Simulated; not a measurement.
# Relaxation of Ti2Ag

These are results of an electronic-structure code, DFT PBE, scalar-relativistic, plane waves, PAW, not measurements. (420 eV cutoff, 20×20×20 k-mesh, Gaussian smearing of 0.10 eV, no spin polarisation)

What was changed in Zr2Ag: Zr → Ti on all its sites, cell and atoms relaxed.

Input:

```yaml
crystal:
  lattice:
    - [-1.4755514782, 1.4755514782, 5.9993595845]
    - [1.4755514782, -1.4755514782, 5.9993595845]
    - [1.4755514782, 1.4755514782, -5.9993595845]
  atoms:
    - { symbol: Ti, position: [0.3278678397, 0.3278678397, 0.0] }
    - { symbol: Ti, position: [0.6721321603, 0.6721321603, 0.0] }
    - { symbol: Ag, position: [0.0, 0.0, 0.0] }
basis:
  ecutwfc: 420
kpoints:
  mp_grid: { grid: [20, 20, 20] }
hamiltonian:
  xc: pbe
scf:
  occupations: { method: gaussian, width: 0.1 }
output:
  forces: true
  stress: true
  eigenvalues: true
relax:
  adjacent_minimum: "off"
  f_tol: 0.01
  max_steps: 60
  cell: { stress_tol: 0.1 }
```

F is the free energy. Steps run on the plane waves of an earlier cell, but the last one, and at times one on the way, on a freshly chosen basis, so a repeated geometry can differ a little in energy.

Steps:

```tsv
step	F − F(1) (eV)	largest force component (eV/Å)	V (Å³/atom)	P (GPa)
1	0.0000	0.035	17.416	-0.29
2	-0.0002	0.035	17.329	0.33
3	-0.0004	0.007	17.373	0.02
4	-0.0004	0.002	17.374	0.00
5	-0.0004	0.002	17.374	0.01
```

Relaxed structure:

```xyz
3
Lattice="-1.4713 1.4713 6.0195 1.4713 -1.4713 6.0195 1.4713 1.4713 -6.0195" Properties=species:S:1:pos:R:3 pbc="T T T"
Ti    0.0000    0.0000    3.9439
Ti    0.0000    0.0000    8.0951
Ag    0.0000    0.0000    0.0000
```

It takes space group I4/mmm (No. 139, tetragonal). Conventional cell: a = 2.943 Å, b = 2.943 Å, c = 12.039 Å, α = 90.00°, β = 90.00°, γ = 90.00°. Around Ti (site symmetry 4mm) lie 8 Ti at 2.80 to 2.94 Å and 4 Ag at 2.94 Å. Ag (site symmetry 4/mmm) has 8 Ti at 2.94 Å and 4 Ag at 2.94 Å as nearest neighbours.

The run converged. The run took of the order of 100 core-seconds.